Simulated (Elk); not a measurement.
# Mo in Elk: single point with PBE

Aim: the single point of Mo with PBE.

Everything below comes from runs of Elk 11.2.3 (patched build). Logs are shortened: lines on timing, memory, paths and dates and some standing lists are left out, and cuts for length are marked.

## (1) The cell of the first run

The cell holds a slab with vacuum, 5 atoms: a = 2.721 Å, b = 2.721 Å, c = 23.887 Å, α = 90.00°, β = 90.00°, γ = 109.47°.

## (2) Single point, PBE (the (1 1 0) slab of Mo, cut from the database cell, not relaxed)

Contents of elk.in:

```
tasks
  0
  33
  43
  53

xctype
  20

rgkmax
  8.0

gmaxvr
  14.0

lmaxapw
  9

lmaxo
  8

nrmtscf
  1.5

nempty
  8

epspot
  1e-06

epsengy
  1e-05

maxscl
  120

stype
  3

swidth
  0.001837466

tforce
  .true.

plot3d
  0 0 0
  1 0 0
  0 1 0
  0 0 1
  10 10 86

tshift
  .false.

sppath
  './'

avec
  5.14204270824 0.00000000000 0.00000000000
  -1.71401423608 4.84796435753 0.00000000000
  0.00000000000 0.00000000000 45.13973303044

atoms
  1
  'Mo.in'
  5
  0.5000000000 0.5000000000 0.3139793921   0.000 0.000 0.000
  0.0000000000 0.0000000000 0.4069896960   0.000 0.000 0.000
  0.5000000000 0.5000000000 0.5000000000   0.000 0.000 0.000
  0.0000000000 0.0000000000 0.5930103040   0.000 0.000 0.000
  0.5000000000 0.5000000000 0.6860206079   0.000 0.000 0.000

ngridk
  7 7 1
```

Contents of Mo.in:

```
 'Mo'                                       : spsymb
 'molybdenum'                               : spname
  -42.0000                                  : spzn
   174887.9214                              : spmass
  0.308607E-06    2.4100    48.6428    600    : rminsp, rmt, rmaxsp, nrmt
  15                                        : nstsp
   1   0   1   2.00000  T                   : nsp, lsp, ksp, occsp, spcore
   2   0   1   2.00000  T
   2   1   1   2.00000  T
   2   1   2   4.00000  T
   3   0   1   2.00000  T
   3   1   1   2.00000  T
   3   1   2   4.00000  T
   3   2   2   4.00000  T
   3   2   3   6.00000  T
   4   0   1   2.00000  F
   4   1   1   2.00000  F
   4   1   2   4.00000  F
   4   2   2   3.00000  F
   4   2   3   2.00000  F
   5   0   1   1.00000  F
   1                                        : apword
    0.1500   0  F                           : apwe0, apwdm, apwve
   0                                        : nlx
   6                                        : nlorb
   0   2                                    : lorbl, lorbord
    0.1500   0  F                           : lorbe0, lorbdm, lorbve
    0.1500   1  F
   1   2                                    : lorbl, lorbord
    0.1500   0  F                           : lorbe0, lorbdm, lorbve
    0.1500   1  F
   2   2                                    : lorbl, lorbord
    0.1500   0  F                           : lorbe0, lorbdm, lorbve
    0.1500   1  F
   0   2                                    : lorbl, lorbord
    0.1500   0  F                           : lorbe0, lorbdm, lorbve
   -2.3643   0  T
   1   2                                    : lorbl, lorbord
    0.1500   0  F                           : lorbe0, lorbdm, lorbve
   -1.3863   0  T
   2   2                                    : lorbl, lorbord
    0.1500   0  F                           : lorbe0, lorbdm, lorbve
   -0.1404   0  T
```

Potentials or basis: APW+lo.

On the command line:

```sh
$ OMP_NUM_THREADS=8 elk
```

INFO.OUT:

```text
┌─────────────────────────┐
│ Elk code version 11.2.3 │
└─────────────────────────┘

All units are atomic (Hartree, Bohr, etc.)

┌─────────────────────────────────────────────────┐
│ Ground-state run starting from atomic densities │
└─────────────────────────────────────────────────┘

Lattice vectors :
   5.142042708       0.000000000       0.000000000
  -1.714014236       4.847964358       0.000000000
   0.000000000       0.000000000       45.13973303

Reciprocal lattice vectors :
   1.221923983      0.4320153673      -0.000000000
   0.000000000       1.296046102       0.000000000
   0.000000000      -0.000000000      0.1391941176

Unit cell volume      :    1125.263116
Brillouin zone volume :   0.2204375224

Muffin-tin inner radius fraction :   0.1000000000E-01

Nuclei treated as point charges

Species : 1 (Mo)
 parameters loaded from : Mo.in
 name : molybdenum
 nuclear charge    :   -42.00000000
 electronic charge :    42.00000000
 atomic mass :    174887.9214
 muffin-tin radius :    2.410000000
 number of radial points in muffin-tin :    897
 inner part over the whole radius :   0.9911720797E-02
 number on inner part of muffin-tin    :    643
 approximate nuclear radius :   0.8334154960E-04
 number of mesh points to nuclear radius :    332
 atomic positions (lattice), magnetic fields (Cartesian) :
  1 :   0.50000000  0.50000000  0.31397939    0.00000000  0.00000000  0.00000000
  2 :   0.00000000  0.00000000  0.40698970    0.00000000  0.00000000  0.00000000
  3 :   0.50000000  0.50000000  0.50000000    0.00000000  0.00000000  0.00000000
  4 :   0.00000000  0.00000000 -0.40698970    0.00000000  0.00000000  0.00000000
  5 :   0.50000000  0.50000000 -0.31397939    0.00000000  0.00000000  0.00000000

Total number of atoms per unit cell :    5
Total muffin-tin volume :    293.1633943
 ratio of muffin-tin to unit cell volume :   0.2605287510

Spin treatment :
 spin-unpolarised

Number of Bravais lattice symmetries :    8
Number of crystal symmetries         :    8
Crystal has inversion symmetry
Real symmetric eigensolver will be used

k-point grid :      7     7     1
k-point offset :    0.000000000       0.000000000       0.000000000
k-point set is reduced with full crystal symmetry group
Total number of k-points :       16

Muffin-tin radius times maximum |G+k| :    8.000000000
 using average radius
Maximum |G+k| for APW functions       :    3.319502075
Maximum (1/2)|G+k|²                   :    5.509547012
Maximum |G| for potential and density :    14.00000000
Constant for pseudocharge density :    8
 order of it for each species :   15
 order of it for pair densities of each species (exact exchange by exxq0 0: 17) :   13
Radial integration step length :    1

G-vector grid sizes :     24    24   210
Number of G-vectors :    52215

Maximum angular momentum used for
 APW functions            :    9
 outer part of muffin-tin :    8
 inner part of muffin-tin :    2

Total nuclear charge    :   -210.0000000
Total core charge       :    140.0000000
Total valence charge    :    70.00000000
Total excess charge     :    0.000000000
Total electronic charge :    210.0000000

Effective Wigner radius, rₛ :    1.085547238

Number of empty states         :     40
Total number of valence states :     76
Total number of core states    :    140

Third-order local-orbitals added for an l without core states : T
Total number of local-orbitals :     90

Exchange-correlation functional :     20     0     0
 Perdew-Burke-Ernzerhof, Phys. Rev. Lett. 77, 3865 (1996)
 gradient requirement :    1
 generalised gradient approximation (GGA)
[... 18 lines left out ...]

Energies :
 Fermi                       :     0.32436574855166E-01
 sum of occupied eigenvalues :     -12099.863851035
 electron kinetic            :      20968.669230162
 core electron kinetic       :      20511.025341128
 Coulomb                     :     -40606.758817046
 Coulomb potential           :     -32159.444844529
 nuclear-nuclear             :      9683.1640752607
 electron-nuclear            :     -68455.630426256
 Madelung                    :     -24527.036394781
 xc potential                :     -909.08823666793
 exchange                    :     -607.51937428614
 correlation                 :     -11.014138181784
 electron entropic           :    -0.14894846792506E-02
 total energy                :     -20256.624588836

Density of states at Fermi energy :    132.5853069
 (states/Hartree/unit cell)

Estimated indirect band gap :   0.1491035227E-02
 from k-point 5 to k-point 7
Estimated direct band gap   :   0.1606442051E-01
 at k-point 12

Charges :
 core                        :    140.0000000
 valence                     :    70.00000000
 interstitial                :    10.94933410
 muffin-tins (core leakage)
  species : 1 (Mo)
   atom 1                    :    39.46024201     (  0.3676614213E-06)
   atom 2                    :    40.03325393     (  0.3938131314E-06)
   atom 3                    :    40.06367401     (  0.3940495468E-06)
   atom 4                    :    40.03325393     (  0.3938131314E-06)
   atom 5                    :    39.46024201     (  0.3676614213E-06)
 total in muffin-tins        :    199.0506659
 total calculated charge     :    209.9996051
 total charge                :    210.0000000
 error                       :   0.3948762322E-03

┌─────────────────┐
│ Loop number : 2 │
└─────────────────┘

Energies :
 Fermi                       :     0.35392040430209E-01
 sum of occupied eigenvalues :     -12098.876725209
 electron kinetic            :      20970.377012772
 core electron kinetic       :      20511.489978532
 Coulomb                     :     -40607.209370676
 Coulomb potential           :     -32195.392288253
 nuclear-nuclear             :      9683.1640752607
 electron-nuclear            :     -68420.574354505
 Madelung                    :     -24509.513226549
 xc potential                :     -873.86144972784
 exchange                    :     -607.50367789509
 correlation                 :     -11.011779456668
 electron entropic           :    -0.13309536415420E-02
 total energy                :     -20255.349146209

Density of states at Fermi energy :    117.5942476
 (states/Hartree/unit cell)

Estimated indirect band gap :   0.6543864344E-03
 from k-point 7 to k-point 1
Estimated direct band gap   :   0.1469384813E-02
 at k-point 5

Charges :
 core                        :    140.0000000
 valence                     :    70.00000000
 interstitial                :    10.98664776
 muffin-tins (core leakage)
  species : 1 (Mo)
   atom 1                    :    39.57837522     (  0.3646615880E-06)
   atom 2                    :    39.95268742     (  0.3918605600E-06)
   atom 3                    :    39.95122696     (  0.3921928950E-06)
   atom 4                    :    39.95268742     (  0.3918605600E-06)
   atom 5                    :    39.57837522     (  0.3646615880E-06)
 total in muffin-tins        :    199.0133522
 total calculated charge     :    209.9996250
 total charge                :    210.0000000
 error                       :   0.3749764726E-03

RMS change in Kohn-Sham potential (target) :   0.3272824930     (  0.1000000000E-05)
Absolute change in total energy (target)   :    1.275442627     (  0.1000000000E-04)

[... 22 loops left out; their totals and residuals stand in TOTENERGY.OUT and RMSDVS.OUT ...]

┌──────────────────┐
│ Loop number : 25 │
└──────────────────┘

Energies :
 Fermi                       :     0.14531222899817
 sum of occupied eigenvalues :     -12085.340738625
 electron kinetic            :      20991.782327191
 core electron kinetic       :      20510.723217549
 Coulomb                     :     -40620.179046469
 Coulomb potential           :     -32269.645445942
 nuclear-nuclear             :      9683.1640752607
 electron-nuclear            :     -68372.731248808
 Madelung                    :     -24485.356323498
 xc potential                :     -807.47761987436
 exchange                    :     -608.45781963558
 correlation                 :     -10.991752482049
 electron entropic           :    -0.17913504074757E-02
 total energy                :     -20247.848082746

Density of states at Fermi energy :    165.4768107
 (states/Hartree/unit cell)

Estimated indirect band gap :   0.1649180791E-02
 from k-point 13 to k-point 7
Estimated direct band gap   :   0.1060368427E-01
 at k-point 13

Charges :
 core                        :    140.0000000
 valence                     :    70.00000000
 interstitial                :    10.17914227
 muffin-tins (core leakage)
  species : 1 (Mo)
   atom 1                    :    39.90200481     (  0.2792524789E-06)
   atom 2                    :    40.00145403     (  0.2880458503E-06)
   atom 3                    :    40.01394004     (  0.2901790772E-06)
   atom 4                    :    40.00145403     (  0.2880458503E-06)
   atom 5                    :    39.90200481     (  0.2792524789E-06)
 total in muffin-tins        :    199.8208577
 total calculated charge     :    209.9996242
 total charge                :    210.0000000
 error                       :   0.3758480769E-03

RMS change in Kohn-Sham potential (target) :   0.8922236068E-07 (  0.1000000000E-05)
Absolute change in total energy (target)   :   0.8767528925E-07 (  0.1000000000E-04)

Convergence targets achieved

┌──────────────────┐
│ Loop number : 26 │
└──────────────────┘

Energies :
 Fermi                       :     0.14531220516236
 sum of occupied eigenvalues :     -12085.340743905
 electron kinetic            :      20991.782327366
 core electron kinetic       :      20510.723216284
 Coulomb                     :     -40620.179046991
 Coulomb potential           :     -32269.645482037
 nuclear-nuclear             :      9683.1640752607
 electron-nuclear            :     -68372.731213832
 Madelung                    :     -24485.356305972
 xc potential                :     -807.47758923436
 exchange                    :     -608.45781967229
 correlation                 :     -10.991752480322
 electron entropic           :    -0.17913501874487E-02
 total energy                :     -20247.848083127

Density of states at Fermi energy :    165.4767992
 (states/Hartree/unit cell)

Estimated indirect band gap :   0.1649174991E-02
 from k-point 13 to k-point 7
Estimated direct band gap   :   0.1060368261E-01
 at k-point 13

Charges :
 core                        :    140.0000000
 valence                     :    70.00000000
 interstitial                :    10.17914221
 muffin-tins (core leakage)
  species : 1 (Mo)
   atom 1                    :    39.90200504     (  0.2792526423E-06)
   atom 2                    :    40.00145393     (  0.2880456833E-06)
   atom 3                    :    40.01393986     (  0.2901790062E-06)
   atom 4                    :    40.00145393     (  0.2880456833E-06)
   atom 5                    :    39.90200504     (  0.2792526423E-06)
 total in muffin-tins        :    199.8208578
 total calculated charge     :    209.9996242
 total charge                :    210.0000000
 error                       :   0.3758480993E-03

┌──────────────────────────────┐
│ Self-consistent loop stopped │
└──────────────────────────────┘

Wrote STATE.OUT

Warning : forces can be off the total's slope at a low rgkmax or by a GGA

Forces :
 species :    1 (Mo)
  atom :    1
   Hellmann-Feynman          :     0.00000000   -0.00000000   -0.30693579
   IBS                       :     0.00000000    0.00000000    0.31406635
   total force               :     0.00000000    0.00000000    0.00713056
   total magnitude           :     0.00713056
  atom :    2
   Hellmann-Feynman          :    -0.00000000    0.00000000   -0.09801769
   IBS                       :     0.00000000   -0.00000000    0.08456517
   total force               :    -0.00000000    0.00000000   -0.01345252
   total magnitude           :     0.01345252
  atom :    3
   Hellmann-Feynman          :     0.00000000    0.00000000    0.00000000
   IBS                       :     0.00000000    0.00000000    0.00000000
   total force               :     0.00000000    0.00000000    0.00000000
   total magnitude           :     0.00000000
  atom :    4
   Hellmann-Feynman          :     0.00000000    0.00000000    0.09801769
   IBS                       :     0.00000000   -0.00000000   -0.08456517
   total force               :     0.00000000    0.00000000    0.01345252
   total magnitude           :     0.01345252
  atom :    5
   Hellmann-Feynman          :     0.00000000   -0.00000000    0.30693579
   IBS                       :     0.00000000    0.00000000   -0.31406635
   total force               :     0.00000000    0.00000000   -0.00713056
   total magnitude           :     0.00713056
```

It took 82 s on 8 threads of Arm Neoverse N1, shared host; peak memory 0.58 GiB.

Results:

```
Free energy                          : -550972.0148 eV
Largest force                        : 0.692 eV/Å
Band gap on the k mesh               : none (metal or under the smearing width)
Work function                        : 4.70 eV
Density of states at the Fermi level : 6.08 states/eV per cell
```

Forces on the atoms (eV/Å):
```
Mo   0.000  0.000  0.367
Mo   0.000  0.000 -0.692
Mo   0.000  0.000  0.000
Mo   0.000  0.000  0.692
Mo   0.000  0.000 -0.367
```

Levels at points of the mesh, in eV from the Fermi level:
```csv
k point,band 31,band 32,band 33,band 34,band 35,band 36,band 37,band 38,band 39,band 40
"(0.00, 0.00, 0.00)",-1.51,-1.46,-1.37,-1.05,-0.80,-0.07,0.35,1.10,1.29,1.29
```

Caveat: levels beside a vacuum are less certain in this program; with lmaxo under 10 this program's forces and energies of distorted or low-symmetry cells aren't converged; forces at this basis size can be off by some per cent.
